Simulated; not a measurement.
TaC, 2 atoms in the cell. The structure is cubic, space group Fm-3m (No. 225). Conventional cell: a = 4.446 Å, b = 4.446 Å, c = 4.446 Å, α = 90.00°, β = 90.00°, γ = 90.00°. Ta (site symmetry m-3m) is surrounded by 6 C at 2.22 Å. C (site symmetry m-3m) is surrounded by 6 Ta at 2.22 Å. 

- Program: an electronic-structure code
- Task: phonons
- Functional: PBE
- Potentials or basis: all-electron LAPW, scalar-relativistic
- Cutoff: 353 eV (chosen from the basis error)
- Basis error allowed: 0.001 eV/atom
- k mesh: 7 × 7 × 7
- Occupations: fermi-dirac, width 0.05 eV
- Spin: no spin polarisation

Potentials or basis: all-electron LAPW, scalar-relativistic.

The run is started by

```console
$ dft run input.yaml --threads 1 --pin off --max-ram 3072MiB --backend cpu --events-out ev --progress --plain --runs-dir out
```

Hardware: 1 thread of Arm Neoverse V2, on a shared host.

Question: How long does it take, and how much memory?

Answer: Run time: 27 s on 1 thread of Arm Neoverse V2, with other jobs on the host, peak memory 0.3 GiB. Counts: scf iterations 21, plane waves 331, k points 20, bands 30.
